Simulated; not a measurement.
What does this script print? It uses the program's Python interface.

The script, `disp_snhgf6.py`:
```python
import dft as az
import numpy as np

VECTORS = np.array([
    [2.614906, 1.509717, 5.099462],
    [-2.614906, 1.509717, 5.099462],
    [0.0, -3.019434, 5.099462],
])
SITES = [
    ("Sn", (0.0, 0.0, 0.0)),
    ("Hg", (0.5, 0.5, 0.5)),
    ("F", (0.068998, 0.386526, 0.771944)),
    ("F", (0.386526, 0.771944, 0.068998)),
    ("F", (0.771944, 0.068998, 0.386526)),
    ("F", (0.228056, 0.931002, 0.613474)),
    ("F", (0.613474, 0.228056, 0.931002)),
    ("F", (0.931002, 0.613474, 0.228056)),
]


def build(cell):
    crystal = az.Crystal(lattice=az.Lattice.of(cell))
    for symbol, position in SITES:
        crystal = crystal.atom(symbol, position)
    return crystal

atoms = [(site[0], site[1]) for site in SITES]
print("dispersion energy and pressure at linear scale factors", (0.97, 1.0, 1.03, 1.06))
for functional in (az.Functional.HSE06, az.Functional.R2SCAN):
    for method in ("d3bj", "d4"):
        damping = az.dispersion_damping(method=method, xc=functional)
        line = []
        for scale in (0.97, 1.0, 1.03, 1.06):
            term = az.pairwise_dispersion(vectors=(VECTORS * scale).tolist(), atoms=atoms, damping=damping, periodic=(True, True, True))
            line.append(f"{term.energy_ev / len(atoms):.4f} eV/atom, {np.trace(term.stress_gpa) / 3:.2f} GPa")
        print(functional.value, method, "|", " | ".join(line))
print("charges of the D4 model in the last cell:", np.round(term.partial_charges_e, 3))
```

```console
$ python disp_snhgf6.py
dispersion energy and pressure at linear scale factors (0.97, 1.0, 1.03, 1.06)
hse06 d3bj | -0.1397 eV/atom, -1.71 GPa | -0.1268 eV/atom, -1.44 GPa | -0.1153 eV/atom, -1.21 GPa | -0.1050 eV/atom, -1.02 GPa
hse06 d4 | -0.1294 eV/atom, -1.52 GPa | -0.1179 eV/atom, -1.29 GPa | -0.1075 eV/atom, -1.09 GPa | -0.0982 eV/atom, -0.93 GPa
disp_snhgf6.py:31: DeckWarning: the engine holds no damping parameters fitted to this dispersion correction and functional, so the run takes those fitted to r2scan beside the three-body term, which d3bj leaves out (hamiltonian.dispersion, under Limitations)
  damping = az.dispersion_damping(method=method, xc=functional)
r2scan d3bj | -0.0600 eV/atom, -0.71 GPa | -0.0547 eV/atom, -0.59 GPa | -0.0499 eV/atom, -0.50 GPa | -0.0457 eV/atom, -0.42 GPa
r2scan d4 | -0.0556 eV/atom, -0.61 GPa | -0.0510 eV/atom, -0.51 GPa | -0.0469 eV/atom, -0.44 GPa | -0.0432 eV/atom, -0.37 GPa
charges of the D4 model in the last cell: [ 0.65   0.719 -0.228 -0.228 -0.228 -0.228 -0.228 -0.228]
```

The structure comes from a database and needn't be a stable phase.

Run time: the run behind this (8 atoms in its input) took 2.4 s on one thread of Arm Neoverse V2. The host was shared, so the time is rough. The program was a development build.
